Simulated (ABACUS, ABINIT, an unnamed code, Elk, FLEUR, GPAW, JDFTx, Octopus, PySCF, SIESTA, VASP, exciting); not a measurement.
## GaAs: programs and potentials compared

```
CELL_PARAMETERS angstrom
0.00000 2.82685 2.82685
2.82685 0.00000 2.82685
2.82685 2.82685 0.00000
ATOMIC_POSITIONS crystal
As 0.75000 0.75000 0.75000
Ga 0.00000 0.00000 0.00000
```

Alike in all runs: functional PBE; k mesh 8 × 8 × 8; occupations fermi-dirac, width 0.05 eV; no spin polarisation; no spin-orbit coupling. Pressure is positive in compression and, in plane waves, holds the error of the finite cutoff, which the unnamed code's Pulay term estimates and takes out.

```json
{"program and potentials": "GPAW, GPAW PAW data sets (gpaw-data 1.2.1)", "plane-wave cutoff (eV)": "600", "notes": "4 valence electrons an atom on average", "band gap (eV)": "0.59", "pressure (GPa)": "4.33"}
{"program and potentials": "VASP, PBE PAW files As, Ga_d, 520 eV", "plane-wave cutoff (eV)": "520", "notes": "9 valence electrons an atom on average", "band gap (eV)": "0.52", "pressure (GPa)": "3.46"}
{"program and potentials": "PySCF, DZVP-MOLOPT-SR/GTH-PBE (potentials made for PBE)", "plane-wave cutoff (eV)": "-", "notes": "atomic basis; 9 valence electrons an atom on average", "band gap (eV)": "0.50", "pressure (GPa)": "-"}
{"program and potentials": "Octopus, pseudodojo_pbe (PseudoDojo 0.5, PBE)", "plane-wave cutoff (eV)": "-", "notes": "14 valence electrons an atom on average", "band gap (eV)": "0.51", "pressure (GPa)": "-"}
{"program and potentials": "Elk, all-electron APW+lo, large basis", "plane-wave cutoff (eV)": "-", "notes": "-", "band gap (eV)": "0.52", "pressure (GPa)": "-"}
{"program and potentials": "exciting, all-electron LAPW+lo, shipped species files, valence relativity iora*", "plane-wave cutoff (eV)": "-", "notes": "-", "band gap (eV)": "0.51", "pressure (GPa)": "-"}
{"program and potentials": "FLEUR, all-electron, FLAPW", "plane-wave cutoff (eV)": "-", "notes": "-", "band gap (eV)": "0.52", "pressure (GPa)": "-"}
{"program and potentials": "SIESTA, files PseudoDojo sr-pbe-0.4.1-standard, DZP (energy shift 0.003 Ry; two zetas on semicore shells)", "plane-wave cutoff (eV)": "-", "notes": "atomic basis; 14 valence electrons an atom on average", "band gap (eV)": "0.66", "pressure (GPa)": "4.07"}
{"program and potentials": "unnamed code, unnamed-code PAW (earlier soft set)", "plane-wave cutoff (eV)": "420", "notes": "14 valence electrons an atom on average; Pulay term of +0.03 GPa included", "band gap (eV)": "0.52", "pressure (GPa)": "3.29"}
{"program and potentials": "ABACUS, PseudoDojo NC SR 0.4.1 PBE standard, plane waves", "plane-wave cutoff (eV)": "1143", "notes": "14 valence electrons an atom on average", "band gap (eV)": "0.52", "pressure (GPa)": "3.36"}
{"program and potentials": "JDFTx, PseudoDojo-SR-PBE-0.5-standard", "plane-wave cutoff (eV)": "1143", "notes": "14 valence electrons an atom on average", "band gap (eV)": "0.52", "pressure (GPa)": "3.38"}
{"program and potentials": "ABINIT, JTH PAW PBE v2.0", "plane-wave cutoff (eV)": "463", "notes": "14 valence electrons an atom on average", "band gap (eV)": "0.51", "pressure (GPa)": "3.21"}
```

The band gap spans 0.50 (PySCF, DZVP-MOLOPT-SR/GTH-PBE (potentials made for PBE)) to 0.66 eV (SIESTA, files PseudoDojo sr-pbe-0.4.1-standard, DZP (energy shift 0.003 Ry; two zetas on semicore shells)), with all-electron results at 0.51 to 0.52. The pressure spans 3.21 (ABINIT, JTH PAW PBE v2.0) to 4.33 GPa (GPAW, GPAW PAW data sets (gpaw-data 1.2.1)). Spin-orbit coupling, left out here, moves the band edges of heavy atoms. Rows in atomic bases carry the error of their basis and grid, which can be large.

The functional is the same throughout but for its coding, so the spread measures potentials, basis and numerics; runs on potential files found faulty are left out.

The all-electron codes and most of the potential-based runs agree closely on the gap, so its value of about 0.52 eV is that of PBE at this geometry. It lies far below the measured gap of GaAs, chiefly because a semilocal functional lacks the derivative discontinuity; better potentials would not mend this.

Of the two high values, GPAW's 0.59 eV probably reflects the Ga 3d shell, which its valence count places in the core. Treated as valence, these states repel the As 4p-derived valence-band maximum upwards and narrow the gap. SIESTA includes the d electrons, yet gives 0.66 eV where ABACUS, with the same family of potentials in plane waves, gives 0.52 eV, which points to the local-orbital basis.

The positive pressures in all runs that report one show that PBE favours a larger cell, in line with its usual underbinding. Since the direct gap of GaAs shrinks on expansion, relaxing the volume within PBE should lower it further.

Time and hardware:

- unnamed code: 1.8 s of wall time on 1 thread of an Intel Xeon at 2.3 GHz, started by `dft run input.yaml --threads 1 --pin off --max-ram 3584MiB --backend cpu --events-out ev --progress --plain --runs-dir out`.
- GPAW: 1 thread of an AMD EPYC 9R45 (Zen 5), started by `OMP_NUM_THREADS=1 python run.py`.
- VASP: 1 core of an Intel Xeon Platinum 8488C (Sapphire Rapids), started by `mpirun -np 1 vasp_std > vasp.out`.
- PySCF: 4 threads of an Intel Xeon at 2.5 GHz (Skylake/Cascade Lake), started by `OMP_NUM_THREADS=4 python -u run.py > log`.
- Octopus: 1 thread of an Arm Neoverse V1, started by `OMP_NUM_THREADS=1 octopus > out.log`.
- Elk: 4 threads of an Arm Neoverse V1, started by `OMP_NUM_THREADS=4 elk`.
- exciting: 1 thread of an Arm Neoverse V1, started by `OMP_NUM_THREADS=1 exciting_smp`.
- FLEUR: 1 thread of an Arm Neoverse V1, started by `inpgen -f crystal.txt -profile fastHighL; fleur_MPI`.
- SIESTA: 1 thread of an Intel Xeon at 2.5 GHz (Skylake/Cascade Lake), started by `siesta GaAs.fdf > GaAs.out 2>&1`.
- ABACUS: 4 cores (one MPI rank each) of an Intel Xeon Platinum 8259CL (Skylake/Cascade Lake), started by `OMP_NUM_THREADS=1 mpirun -np 4 abacus > log`.
- JDFTx: 1 thread of an Arm Neoverse V1, started by `jdftx -c 1 -i GaAs.in -o GaAs.out`.
- ABINIT: 1 thread of an Arm Neoverse V1, started by `abinit run.abi > log 2>&1`.

Time is that of a single run on a shared host, so it is rough. A run may also have computed things that aren't shown. The unnamed code was a development build.
